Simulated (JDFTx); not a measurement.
# Th (Im-3m) in JDFTx: reference runs, part 2 of 2

JDFTx 1.7.0 (patched build). The steps go on from the part before.

## Step 7: Equation of state, PBE, 35.41 Å³/atom (volume scaled by 1.02)

File Th.in:

```
lattice \
   -3.9091057315     3.9091057315     3.9091057315 \
    3.9091057315    -3.9091057315     3.9091057315 \
    3.9091057315     3.9091057315    -3.9091057315
coords-type Lattice
ion Th     0.0000000000     0.0000000000     0.0000000000 1

ion-species pseudo/Th.upf
elec-cutoff 35
elec-ex-corr gga-PBE
kpoint-folding 9 9 9
elec-smearing Fermi 0.0018374661
elec-n-bands 17
electronic-SCF nIterations 100 energyDiffThreshold 1e-09
electronic-minimize nIterations 30 energyDiffThreshold 1e-7
forces-output-coords Cartesian

dump-name run.$VAR
dump End Ecomponents EigStats BandEigs Kpoints Forces Stress ElecDensity Dtot KEdensity
```

Potentials or basis: unnamed-code-NC-SR-PBE.

Started as:

```
jdftx -c 1 -i Th.in -o Th.out
```

The program printed:

```text
[... set-up lines left out ...]
LCAOMinimize: Iter:   0  F: -170.7908854209541687  |grad|_K:  2.621e-03  alpha:  1.000e+00
	FillingsUpdate:  mu: +0.625348733  nElectrons: 22.000000
LCAOMinimize: Iter:   1  F: -170.8427542716916605  |grad|_K:  5.967e-04  alpha:  6.624e-01  linmin: -9.410e-02  cgtest:  8.182e-01
LCAOMinimize: Encountered beta<0, resetting CG.
[... 12 lines of inner loops ...]
	FillingsUpdate:  mu: +0.630140564  nElectrons: 22.000000
LCAOMinimize: Iter:   6  F: -170.8455558269637038  |grad|_K:  6.985e-09  alpha:  9.423e-01  linmin: -4.941e-02  cgtest:  6.218e-01
LCAOMinimize: Encountered beta<0, resetting CG.
LCAOMinimize: Converged (|Delta F|<1.000000e-06 for 2 iters).

-------- Electronic minimization -----------
Will mix electronic density at each iteration.
	FillingsUpdate:  mu: +0.630140564  nElectrons: 22.000000
	FillingsUpdate:  mu: +0.625929274  nElectrons: 22.000000
SCF: Cycle:  0   F: -170.861276766413226   dF: -1.572e-02   |Residual|: 1.160e-02   |deigs|: 2.532e-03
	FillingsUpdate:  mu: +0.624713986  nElectrons: 22.000000
SCF: Cycle:  1   F: -170.861837730561717   dF: -5.610e-04   |Residual|: 5.747e-03   |deigs|: 3.845e-03
	FillingsUpdate:  mu: +0.623772263  nElectrons: 22.000000
SCF: Cycle:  2   F: -170.861909679801073   dF: -7.195e-05   |Residual|: 1.304e-03   |deigs|: 3.179e-03
	FillingsUpdate:  mu: +0.623769078  nElectrons: 22.000000
SCF: Cycle:  3   F: -170.861918872028241   dF: -9.192e-06   |Residual|: 2.566e-04   |deigs|: 2.132e-04
	FillingsUpdate:  mu: +0.623745239  nElectrons: 22.000000
SCF: Cycle:  4   F: -170.861922129862847   dF: -3.258e-06   |Residual|: 1.669e-04   |deigs|: 5.747e-05
	FillingsUpdate:  mu: +0.623723034  nElectrons: 22.000000
SCF: Cycle:  5   F: -170.861924920257934   dF: -2.790e-06   |Residual|: 1.105e-04   |deigs|: 8.734e-05
	FillingsUpdate:  mu: +0.623710662  nElectrons: 22.000000
SCF: Cycle:  6   F: -170.861926427616311   dF: -1.507e-06   |Residual|: 5.171e-05   |deigs|: 6.191e-05
	FillingsUpdate:  mu: +0.623710119  nElectrons: 22.000000
SCF: Cycle:  7   F: -170.861927579065707   dF: -1.151e-06   |Residual|: 1.277e-04   |deigs|: 5.337e-06
	FillingsUpdate:  mu: +0.623736655  nElectrons: 22.000000
SCF: Cycle:  8   F: -170.861928234505029   dF: -6.554e-07   |Residual|: 4.093e-04   |deigs|: 1.200e-04
	FillingsUpdate:  mu: +0.623707832  nElectrons: 22.000000
SCF: Cycle:  9   F: -170.861928809294142   dF: -5.748e-07   |Residual|: 2.165e-04   |deigs|: 1.231e-04
	FillingsUpdate:  mu: +0.623689482  nElectrons: 22.000000
SCF: Cycle: 10   F: -170.861929123823330   dF: -3.145e-07   |Residual|: 8.030e-05   |deigs|: 8.176e-05
	FillingsUpdate:  mu: +0.623685052  nElectrons: 22.000000
SCF: Cycle: 11   F: -170.861929378189075   dF: -2.544e-07   |Residual|: 8.137e-05   |deigs|: 1.889e-05
	FillingsUpdate:  mu: +0.623674109  nElectrons: 22.000000
SCF: Cycle: 12   F: -170.861929555558419   dF: -1.774e-07   |Residual|: 2.911e-05   |deigs|: 4.768e-05
	FillingsUpdate:  mu: +0.623663461  nElectrons: 22.000000
SCF: Cycle: 13   F: -170.861929663224174   dF: -1.077e-07   |Residual|: 8.369e-05   |deigs|: 4.843e-05
	FillingsUpdate:  mu: +0.623678262  nElectrons: 22.000000
SCF: Cycle: 14   F: -170.861929774388045   dF: -1.112e-07   |Residual|: 7.278e-05   |deigs|: 6.570e-05
	FillingsUpdate:  mu: +0.623673712  nElectrons: 22.000000
SCF: Cycle: 15   F: -170.861929838952136   dF: -6.456e-08   |Residual|: 5.398e-05   |deigs|: 1.966e-05
	FillingsUpdate:  mu: +0.623703718  nElectrons: 22.000000
SCF: Cycle: 16   F: -170.861929806214562   dF: +3.274e-08   |Residual|: 3.144e-04   |deigs|: 1.304e-04
	FillingsUpdate:  mu: +0.623642437  nElectrons: 22.000000
SCF: Cycle: 17   F: -170.861929919945453   dF: -1.137e-07   |Residual|: 1.733e-04   |deigs|: 2.641e-04
	FillingsUpdate:  mu: +0.623647376  nElectrons: 22.000000
SCF: Cycle: 18   F: -170.861929947110610   dF: -2.717e-08   |Residual|: 1.360e-04   |deigs|: 2.136e-05
	FillingsUpdate:  mu: +0.623649372  nElectrons: 22.000000
SCF: Cycle: 19   F: -170.861929977660708   dF: -3.055e-08   |Residual|: 1.148e-04   |deigs|: 9.082e-06
	FillingsUpdate:  mu: +0.623654242  nElectrons: 22.000000
SCF: Cycle: 20   F: -170.861930008020067   dF: -3.036e-08   |Residual|: 6.967e-05   |deigs|: 2.152e-05
	FillingsUpdate:  mu: +0.623671295  nElectrons: 22.000000
SCF: Cycle: 21   F: -170.861930029793484   dF: -2.177e-08   |Residual|: 8.969e-05   |deigs|: 7.453e-05
	FillingsUpdate:  mu: +0.623657681  nElectrons: 22.000000
SCF: Cycle: 22   F: -170.861930047984856   dF: -1.819e-08   |Residual|: 2.767e-05   |deigs|: 6.041e-05
	FillingsUpdate:  mu: +0.623656135  nElectrons: 22.000000
SCF: Cycle: 23   F: -170.861930056063926   dF: -8.079e-09   |Residual|: 4.220e-05   |deigs|: 7.847e-06
	FillingsUpdate:  mu: +0.623666538  nElectrons: 22.000000
SCF: Cycle: 24   F: -170.861930068101856   dF: -1.204e-08   |Residual|: 6.056e-05   |deigs|: 4.385e-05
	FillingsUpdate:  mu: +0.623666058  nElectrons: 22.000000
SCF: Cycle: 25   F: -170.861930075431303   dF: -7.329e-09   |Residual|: 6.058e-05   |deigs|: 2.531e-06
	FillingsUpdate:  mu: +0.623660907  nElectrons: 22.000000
SCF: Cycle: 26   F: -170.861930084658695   dF: -9.227e-09   |Residual|: 3.444e-05   |deigs|: 2.299e-05
	FillingsUpdate:  mu: +0.623658296  nElectrons: 22.000000
SCF: Cycle: 27   F: -170.861930089129146   dF: -4.470e-09   |Residual|: 3.365e-05   |deigs|: 1.065e-05
	FillingsUpdate:  mu: +0.623663914  nElectrons: 22.000000
SCF: Cycle: 28   F: -170.861930093563586   dF: -4.434e-09   |Residual|: 5.308e-05   |deigs|: 2.740e-05
	FillingsUpdate:  mu: +0.623666899  nElectrons: 22.000000
SCF: Cycle: 29   F: -170.861930094169537   dF: -6.060e-10   |Residual|: 7.471e-05   |deigs|: 1.259e-05
	FillingsUpdate:  mu: +0.623670210  nElectrons: 22.000000
SCF: Cycle: 30   F: -170.861930093094685   dF: +1.075e-09   |Residual|: 9.939e-05   |deigs|: 1.222e-05
	FillingsUpdate:  mu: +0.623676346  nElectrons: 22.000000
SCF: Cycle: 31   F: -170.861930079895075   dF: +1.320e-08   |Residual|: 1.513e-04   |deigs|: 2.803e-05
	FillingsUpdate:  mu: +0.623669386  nElectrons: 22.000000
SCF: Cycle: 32   F: -170.861930097642755   dF: -1.775e-08   |Residual|: 9.851e-05   |deigs|: 3.295e-05
	FillingsUpdate:  mu: +0.623689141  nElectrons: 22.000000
SCF: Cycle: 33   F: -170.861930028834223   dF: +6.881e-08   |Residual|: 2.602e-04   |deigs|: 9.123e-05
	FillingsUpdate:  mu: +0.623709579  nElectrons: 22.000000
SCF: Cycle: 34   F: -170.861929874215690   dF: +1.546e-07   |Residual|: 4.280e-04   |deigs|: 9.078e-05
	FillingsUpdate:  mu: +0.623653142  nElectrons: 22.000000
SCF: Cycle: 35   F: -170.861930104749405   dF: -2.305e-07   |Residual|: 1.838e-05   |deigs|: 2.494e-04
	FillingsUpdate:  mu: +0.623652600  nElectrons: 22.000000
SCF: Cycle: 36   F: -170.861930110715008   dF: -5.966e-09   |Residual|: 3.539e-05   |deigs|: 6.770e-06
	FillingsUpdate:  mu: +0.623652733  nElectrons: 22.000000
SCF: Cycle: 37   F: -170.861930112144449   dF: -1.429e-09   |Residual|: 3.703e-05   |deigs|: 2.507e-06
	FillingsUpdate:  mu: +0.623658272  nElectrons: 22.000000
SCF: Cycle: 38   F: -170.861930115165109   dF: -3.021e-09   |Residual|: 7.363e-06   |deigs|: 2.525e-05
	FillingsUpdate:  mu: +0.623657974  nElectrons: 22.000000
SCF: Cycle: 39   F: -170.861930116037627   dF: -8.725e-10   |Residual|: 5.156e-06   |deigs|: 1.278e-06
	FillingsUpdate:  mu: +0.623656510  nElectrons: 22.000000
SCF: Cycle: 40   F: -170.861930116968125   dF: -9.305e-10   |Residual|: 9.831e-06   |deigs|: 7.246e-06
SCF: Converged (|Delta E|<1.000000e-09 for 2 iters).

Setting wave functions to eigenvectors of Hamiltonian

# Stress tensor in Cartesian coordinates [Eh/a0^3]:
[  0.000143972            0            0  ]
[            0  0.000143972            0  ]
[            0            0  0.000143972  ]

# Ionic positions in lattice coordinates:
ion Th   0.000000000000000   0.000000000000000   0.000000000000000 1

# Forces in Cartesian coordinates:
force Th   0.000000000000000   0.000000000000000   0.000000000000000 1

# Energy components:
   Eewald =     -112.6465431318936510
       EH =       37.5062218890685415
     Eloc =     -127.5091566081467533
      Enl =      -14.5129258804391590
      Exc =      -17.9675607889178472
 Exc_core =        2.5973711103273205
       KE =       61.6714774997555466
-------------------------------------
     Etot =     -170.8611159102459851
       TS =        0.0008142067221396
-------------------------------------
        F =     -170.8619301169681250

IonicMinimize: Iter:   0  F: -170.861930116968125  |grad|_K:  0.000e+00
IonicMinimize: Converged (|grad|_K<1.000000e-04).

#--- Lowdin population analysis ---
# oxidation-state Th +0.011

Dumping 'run.eigStats' ...
	eMin: -2.462322 at state 34 ( [ +0.444444 +0.444444 -0.444444 ] spin 0 )
	HOMO: +0.622272 at state 17 ( [ +0.111111 +0.222222 +0.333333 ] spin 0 )
	mu  : +0.623657
	LUMO: +0.623875 at state 2 ( [ +0.000000 +0.000000 +0.222222 ] spin 0 )
	eMax: +0.733168 at state 34 ( [ +0.444444 +0.444444 -0.444444 ] spin 0 )
	HOMO-LUMO gap: +0.001604
	Optical gap  : +0.012943 at state 6 ( [ +0.000000 +0.111111 +0.222222 ] spin 0 )
Done!
```

Wall time 3 min (1 thread of Arm Neoverse V1, shared host); peak memory 0.11 GiB.

What came out:

| Quantity | Value |
| --- | --- |
| Free energy | -4649.3900 eV |
| Pressure | -4.2 GPa |
| Band gap on the k mesh | none (metal or under the smearing width) |

Caveat: spin-orbit coupling is left out, which moves the levels of the heavy elements.

## Step 8: Equation of state, PBE, 36.10 Å³/atom (volume scaled by 1.04)

Changes to Th.in since step 7:

```diff
@@ -1,5 +1,5 @@
 lattice \
-   -3.9091057315     3.9091057315     3.9091057315 \
-    3.9091057315    -3.9091057315     3.9091057315 \
-    3.9091057315     3.9091057315    -3.9091057315
+   -3.9344902464     3.9344902464     3.9344902464 \
+    3.9344902464    -3.9344902464     3.9344902464 \
+    3.9344902464     3.9344902464    -3.9344902464
 coords-type Lattice
```

Started as:

```
jdftx -c 1 -i Th.in -o Th.out
```

Wall time 2.9 min (1 thread of Arm Neoverse V1, shared host); peak memory 0.11 GiB.

Results (log left out):

- Free energy: -4649.3701 eV
- Pressure: -5.0 GPa
- Band gap on the k mesh: none (metal or under the smearing width)

Caveat: spin-orbit coupling is left out, which moves the levels of the heavy elements.

## Step 9: Equation of state, PBE, 36.80 Å³/atom (volume scaled by 1.06)

Changes to Th.in since step 8:

```diff
@@ -1,5 +1,5 @@
 lattice \
-   -3.9344902464     3.9344902464     3.9344902464 \
-    3.9344902464    -3.9344902464     3.9344902464 \
-    3.9344902464     3.9344902464    -3.9344902464
+   -3.9595513694     3.9595513694     3.9595513694 \
+    3.9595513694    -3.9595513694     3.9595513694 \
+    3.9595513694     3.9595513694    -3.9595513694
 coords-type Lattice
```

Potentials or basis: unnamed-code-NC-SR-PBE.

Started as:

```
jdftx -c 1 -i Th.in -o Th.out
```

Run time: 3 min. Hardware: 1 thread of Arm Neoverse V1, shared host; peak memory 0.11 GiB.

It converged, with:

```yaml
Free_energy: -4649.3470 eV
Pressure: -5.7 GPa
Band_gap_on_the_k_mesh: none (metal or under the smearing width)
```

Caveat: spin-orbit coupling is left out, which moves the levels of the heavy elements.
